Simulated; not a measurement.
**Energy landscape near a NaIn structure**

Level of theory: DFT PBEsol, scalar-relativistic, plane waves, PAW.

Plane waves to 420 eV, a k mesh through Γ of 10×10×10 on the computed 4-atom cell and Gaussian smearing (0.10 eV); no spin polarisation.

Reference cell:

```yaml
crystal:
  lattice:
    - [0.00000, 3.66600, 3.66600]
    - [3.66600, 0.00000, 3.66600]
    - [3.66600, 3.66600, 0.00000]
  atoms:
    - { symbol: Na, position: [0.00000, 0.00000, 0.00000] }
    - { symbol: Na, position: [0.25000, 0.25000, 0.25000] }
    - { symbol: In, position: [0.50000, 0.50000, 0.50000] }
    - { symbol: In, position: [0.75000, 0.75000, 0.75000] }
```

Each variant moves atoms of this cell by the vectors given, if any (Å), and then applies a symmetric strain (tensor components, Cartesian axes). The reference cell isn't relaxed at this level. Energies are per atom at zero smearing, counted from the lowest variant. Pressure is positive in compression.

1. strain (xx yy zz yz xz xy, %) 1.63 1.63 -1.37 0.00 0.00 0.00; moves: Na1 (0.000, 0.000, -0.150); Na2 (0.000, 0.000, -0.150); In3 (0.000, 0.000, 0.150); In4 (0.000, 0.000, 0.150)
2. no strain; moves: In4 (-0.046, -0.052, -0.057)
3. strain (xx yy zz yz xz xy, %) -6.21 2.79 2.79 0.00 0.00 0.00
4. strain (xx yy zz yz xz xy, %) 1.26 -0.24 -0.24 0.00 0.00 0.00
5. strain (xx yy zz yz xz xy, %) -1.99 -1.99 -1.99 0.00 0.00 0.00
6. strain (xx yy zz yz xz xy, %) 2.80 2.80 2.80 0.00 0.00 0.00

Problem. Order the variants by energy, lowest first.

Solution. 4 (0.0 meV/atom), 2 (2.2 meV/atom), 5 (5.1 meV/atom), 3 (5.2 meV/atom), 6 (14.6 meV/atom), 1 (27.5 meV/atom). Neighbours within 1 meV/atom are level.

Problem. Order them by pressure, highest first.

Solution. 5 (1.57 GPa), 3 (0.14 GPa), 2 (-0.15 GPa), 1 (-0.17 GPa), 4 (-0.40 GPa), 6 (-1.94 GPa).

Time and hardware: 6 timed runs behind this (PBEsol single point; inputs of 4 atoms) took 14 s to 2.9 min of wall time each (median 28 s), on one thread (processor not recorded). Launch command: `dft run input.yaml --threads 1 --pin off --max-ram 1331MiB --backend cpu --events-out ev --progress --plain --runs-dir out`. The program was a development build.
